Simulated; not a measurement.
## VN under strain

Computed with DFT PBE, scalar-relativistic, plane waves, PAW. (420 eV cutoff, 24×24×20 k-mesh, Gaussian smearing of 0.10 eV, no spin polarisation)

The relaxed crystal:

```
CELL_PARAMETERS angstrom
2.73970 0.00000 0.00000
-1.36985 2.37265 0.00000
0.00000 0.00000 2.64569
ATOMIC_POSITIONS crystal
V 0.66667 0.33333 0.00000
N 0.33333 0.66667 0.50000
```

Deformation: c alone is stretched, the rest of the cell is held and the atoms relax, all within the symmetry that the strain leaves. Energies are extrapolated to zero smearing.

```csv
strain (%),ΔE (meV/atom),a (Å),b (Å),c (Å)
-4.5,52.9,2.740,2.740,2.527
-3.0,22.9,2.740,2.740,2.566
-1.5,5.6,2.740,2.740,2.606
+0.0,0.0,2.740,2.740,2.646
+1.5,5.2,2.740,2.740,2.685
+3.0,20.3,2.740,2.740,2.725
+4.5,44.4,2.740,2.740,2.765
```

(1) What stiffness (1/V) d²E/dε² at zero strain does a cubic fit over all points give?

Results:

(1) A cubic fit gives (1/V) d²E/dε² = 896 GPa at zero strain (the elastic constant along c at held a and b).

This form isn't the usual stable structure of the compound.

Run times: 7 of the runs behind this (PBE single point; inputs of 2 atoms) needed 12 to 18 s of wall time each (median 13 s), on one thread of Arm Neoverse V1. The hosts were shared, and the program was a development build.
